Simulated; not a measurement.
This script for a calculation of the elastic constants of MoS2, space group P-3m1 with the DFT code, driven from Python holds a mistake.

Script `elastic_mos2.py`:
```python
"""Elastic constants of MoS2."""

from dataclasses import replace

import dft
import numpy as np

params = {
    "xc": "pbesol",
    "vdw": "d3bjatm",
    "mesh": (15, 15, 7),
}

system = (
    dft.Lattice.of((3.227465, 0.0, 0.0), (-1.613732, 2.795066, 0.0), (0.0, 0.0, 6.312473))
    .atom("Mo", (0.0, 0.0, 0.5))
    .atom("S", (1 / 3, 2 / 3, 0.255319))
    .atom("S", (2 / 3, 1 / 3, 0.744681))
)

calculation = (
    system
    .functional(params["xc"], dispersion=params["vdw"])
    .basis(35 * dft.Ry)
    .occupations(dft.OccupationsMethod.GAUSSIAN)
    .kpoints(*params["mesh"])
)
# first bring the cell to zero stress
rest = calculation.relax(cell=True, max_steps=30).run().lattice
relaxed = dft.Crystal(lattice=dft.Lattice.of(rest.cell_ang))
for site in rest.sites:
    relaxed = relaxed.atom(site.symbol, site.position_frac)
calculation = replace(calculation, crystal=relaxed)
print("relaxed volume {:.3f} A^3".format(abs(np.linalg.det(rest.cell_ang))))
res = calculation.elastic("clamped-ion").run()
elastic = res.elastic

print(np.array2string(np.round(elastic.c_gpa, 1) + 0.0, suppress_small=True))
print("Voigt stress of the unstrained cell (GPa, tension positive):", np.round(elastic.sigma0_gpa, 3) + 0.0)
print("smallest eigenvalue of C:", round(elastic.stability.min_eigenvalue_gpa, 1), "GPa; tensor positive definite:", elastic.stability.min_eigenvalue_gpa > 0)
# averaged moduli need a positive definite tensor
if elastic.stability.min_eigenvalue_gpa > 0:
    m = elastic.moduli
    anisotropy = 5 * m.g_voigt_gpa / m.g_reuss_gpa + m.k_voigt_gpa / m.k_reuss_gpa - 6
    print(f"Voigt K {m.k_voigt_gpa:.1f} G {m.g_voigt_gpa:.1f}; Reuss K {m.k_reuss_gpa:.1f} G {m.g_reuss_gpa:.1f}; universal anisotropy index {anisotropy:.3f}")
```

```console
$ python elastic_mos2.py
Traceback (most recent call last):
  File "elastic_mos2.py", line 23, in <module>
    .functional(params["xc"], dispersion=params["vdw"])
     ^^^^^^^^^^
AttributeError: 'Crystal' object has no attribute 'functional'
$ echo $?
1
```

Why does it end like this?

The fault: settings are called on the crystal, without .calculation(). The change:

```diff
--- before
+++ after
@@ -21,3 +21,3 @@
 calculation = (
-    system
+    system.calculation()
     .functional(params["xc"], dispersion=params["vdw"])
```

The mended script runs so:

```console
$ python elastic_mos2.py
relaxed volume 47.911 A^3
[[298.   50.5 148.3  65.6   0.    0. ]
 [ 50.5 298.  148.3 -65.6   0.    0. ]
 [148.4 148.4 266.5   0.    0.    0. ]
 [ 65.6 -65.6   0.  155.4   0.    0. ]
 [  0.    0.    0.    0.  155.4  65.6]
 [  0.    0.    0.    0.   65.6 123.8]]
Voigt stress of the unstrained cell (GPa, tension positive): [0.003 0.003 0.002 0.    0.    0.   ]
smallest eigenvalue of C: 72.1 GPa; tensor positive definite: True
Voigt K 173.0 G 121.3; Reuss K 169.6 G 85.3; universal anisotropy index 2.130
```

What to keep in mind:
- Spin is left out of this run.
- Dispersion corrections can be off by several per cent in the lattices of metals, and by several GPa in the pressure at a fixed cell.
- A positive definite tensor excludes instabilities under uniform strain alone; phonons elsewhere in the zone can still be imaginary.
- These are clamped-ion constants: where atoms have free coordinates under strain, the relaxed-ion ones can be far smaller or negative, so this tensor doesn't settle whether the crystal is stable.
- This cell is a computed structure, which may not be the phase found in nature.
- Shear constants of a metal converge slowly with the k-point mesh and can be wrong in sign on a coarse one; the constants belong to the cell that was strained.
- It ran for 5 min on 1 thread of Arm Neoverse V2 (shared host), peak memory 0.96 GiB.

(A comment or docstring line of the script was reworded after the run, the code is as it ran.)
